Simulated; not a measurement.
# NbN: frozen-core PAW against all-electron methods

```
CELL_PARAMETERS angstrom
2.96700 0.00000 0.00000
-1.48350 2.56950 0.00000
0.00000 0.00000 5.53800
ATOMIC_POSITIONS crystal
Nb 0.33333 0.66667 0.25000
Nb 0.66667 0.33333 0.75000
N 0.00000 0.00000 0.00000
N 0.00000 0.00000 0.50000
```

Atoms are numbered in the order listed.

Conventional cell: a = 2.967 Å, b = 2.967 Å, c = 5.538 Å, α = 90.00°, β = 90.00°, γ = 120.00°. Around Nb (atom 1) lie 6 N at 2.20 Å. N (atom 3) is surrounded by 6 Nb at 2.20 Å.

The geometry is COD entry 1539168, unchecked; take it as a test cell.

All numbers are computed: DFT, PBEsol, PAW with the program's default frozen-core files, scalar-relativistic; DFT, PBEsol, all-electron LAPW, scalar-relativistic.

For PAW: a Γ-centred 14×14×7 k mesh, Fermi–Dirac smearing of 0.05 eV, cutoff 420 eV, no spin polarisation; the PAW files were made with PBE, and the program remakes their frozen cores for this functional. LAPW targets a basis error of 0.5 meV/atom. The runs share mesh, smearing and spin set-up. Plane-wave (PAW) pressures include the program's estimate of the Pulay term.

Stress and pressure are positive in compression.

Levels count from the Fermi level.

PAW results:

| quantity | PAW |
| --- | --- |
| pressure (GPa) | -3.73 |
| stress xx (GPa) | -3.35 |
| stress zz (GPa) | -4.50 |
| highest filled level at Γ (eV) | -1.110 |
| lowest empty level at Γ (eV) | 0.265 |
| highest filled level at K (eV) | -0.840 |
| lowest empty level at K (eV) | 1.903 |
| highest filled level at A (eV) | -0.060 |
| lowest empty level at A (eV) | 0.626 |

**Question.** What does full-potential LAPW give for the same quantities?

**Answer.** 
```json
{"quantity": "pressure (GPa)", "LAPW": "-3.73"}
{"quantity": "stress xx (GPa)", "LAPW": "-3.33"}
{"quantity": "stress zz (GPa)", "LAPW": "-4.54"}
{"quantity": "highest filled level at Γ (eV)", "LAPW": "-1.113"}
{"quantity": "lowest empty level at Γ (eV)", "LAPW": "0.261"}
{"quantity": "highest filled level at K (eV)", "LAPW": "-0.840"}
{"quantity": "lowest empty level at K (eV)", "LAPW": "1.903"}
{"quantity": "highest filled level at A (eV)", "LAPW": "-0.059"}
{"quantity": "lowest empty level at A (eV)", "LAPW": "0.625"}
```

Cost: of two timed runs behind this (inputs of 4 atoms), the shorter took 16 s of wall time and the longer 35 s, on one thread of AMD EPYC 9R45 (Zen 5). Launch command: `dft run input.yaml --threads 1 --pin off --max-ram 6144MiB --backend cpu --events-out ev --progress --plain --runs-dir out`. The hosts were shared, and the program was a development build.
